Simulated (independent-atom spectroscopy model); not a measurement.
Simulated ion backscattering from a thin film (Rutherford cross sections with L'Ecuyer screening, mean atomic weights, no energy loss or resonances); ideal resolution, and atoms about as light as the ion give no peak. Conditions: 2.3 MeV ⁴He ions, scattering angle 160°.

**Question.** Which composition gives this spectrum?

```
energy (keV)  relative intensity
        2086                35.7
        2121               100.0
```

In this model the signal per atom, relative to the largest, is 0.714 for the peak at 2086, 1.00 for the peak at 2121.

A. TbIr₂
B. Tb₅Ir₃
C. Tb₅Ir₂
D. Tb₃Ir

**Answer.** A. Assignments: 2086 Tb, 2121 Ir. Intensity over signal per atom gives Tb 35.7/0.714 ≈ 50, Ir 100.0/1.00 ≈ 100, in the ratio 1 : 2.
